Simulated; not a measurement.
## Structures of BiSe2: which is lowest?

Plane-wave DFT with scalar-relativistic PAW potentials, cutoff 500 eV, Γ-centred meshes chosen by cell and gap, Gaussian smearing with energies taken to zero width. Every cell was relaxed (cell and atoms) in a run of its own, within the symmetry of its start. Functional: r2SCAN.

Relaxed structures (starts from databases or built by putting these elements on another compound's sites):
A. P4_2/mnm, 6 atoms in the computed cell, a = 6.533 Å, c = 4.469 Å; sites (symmetry × multiplicity) Bi m.mm × 2, Se m.2m × 4; start: built
B. P6_3/mmc, 6 atoms in the computed cell, a = 4.084 Å, c = 11.745 Å; sites (symmetry × multiplicity) Bi -6m2 × 2, Se 3m. × 4; start: built
C. C2/m, 12 atoms in the computed cell, a = 16.791 Å, b = 4.198 Å, c = 12.419 Å, β = 126.9°; sites (symmetry × multiplicity) Bi m × 4 + m × 4, Se m × 4 + m × 4 + m × 4 + m × 4; start: database

Problem. Rank them by energy. Could pressure change the order?

Solution.
```tsv
structure	group	E − E(lowest) (meV/atom)	V (Å³/atom)	gap on mesh (eV)
C	C2/m	0.0	29.16	1.08
B	P6_3/mmc	305	28.27	0.00
A	P4_2/mnm	334	31.79	0.00
```

C is lowest, 305 meV/atom under B. B is denser by 0.90 Å³/atom, so pressure favours it: ΔE/ΔV, with ΔE in eV and 1 eV/Å³ = 160.2 GPa, gives about 55 GPa for equal enthalpy if both cells were rigid; at such pressures compression changes ΔV much, so this is a scale only. Other structures may lie lower than all of these, and vibrations aren't counted.

Spin-orbit coupling is left out, which matters for the bands of heavy elements. For Tl, Pb and Bi spin-orbit coupling shifts energies too.

Timing: of two of the runs behind this (r2SCAN cell relaxation; inputs of 6 atoms), the shorter took 5.9 min of wall time and the longer 11 min, on one thread of Intel Xeon Platinum 8259CL (Skylake/Cascade Lake). Launch command: `dft run input.yaml --threads 1 --pin off --max-ram 2560MiB --backend cpu --events-out ev --progress --plain --runs-dir out`. The hosts were shared, so the times are rough. The program was a development build.
